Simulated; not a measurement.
## TaRu (P4/mmm), a sublattice moved along a line

These are results of DFT r2SCAN, scalar-relativistic, plane waves, PAW, not measurements. The runs took a 500 eV cutoff, a Γ-centred 16×16×14 mesh and Gaussian smearing (0.15 eV). Spin–orbit coupling is left out, which can shift energies with elements as heavy as these. No spin polarisation. Energies are free energies at this smearing, counted from the undisturbed cell; pressure is positive in compression.

Zero of the scan (as given, not relaxed at this level; it stands at -1.3 GPa, and it needn't be the usual structure):

```yaml
crystal:
  lattice:
    - [3.05300, 0.00000, 0.00000]
    - [0.00000, 3.05300, 0.00000]
    - [0.00000, 0.00000, 3.38900]
  atoms:
    - { symbol: Ta, position: [0.50000, 0.50000, 0.50000] }
    - { symbol: Ru, position: [0.00000, 0.00000, 0.00000] }
```

Every Ru atom is moved by x along the Cartesian unit vector (0.707, -0.707, 0.000); the cell and all other atoms stay fixed. The cell is metallic on the mesh throughout.

```csv
x (Å),ΔE (meV/cell),force along x on the moved atoms (eV/Å),pressure (GPa)
-0.5000,745.4,3.20,18.4
-0.2500,179.3,1.50,3.5
0.0000,0.0,0.00,-1.3
0.0625,10.7,-0.34,-1.0
0.1250,43.2,-0.70,-0.1
0.1875,98.7,-1.08,1.4
0.3125,285.5,-1.90,6.3
0.3750,415.2,-2.24,9.7
0.4375,565.6,-2.60,13.7
```

By symmetry 0.5000 repeats -0.5000, -0.3750 repeats 0.3750, 0.2500 repeats -0.2500, -0.1250 repeats 0.1250 in energy, with the opposite slope along the path.

Timing: 8 of the runs behind this (r2SCAN single point; inputs of 2 atoms) needed 41 to 57 s of wall time each (median 45 s), on one thread of Intel Xeon Platinum 8488C (Sapphire Rapids). Launch command: `dft run input.yaml --threads 1 --pin off --max-ram 2560MiB --backend cpu --events-out ev --progress --plain --runs-dir out`. The hosts were shared, so the times are rough. The program was a development build.
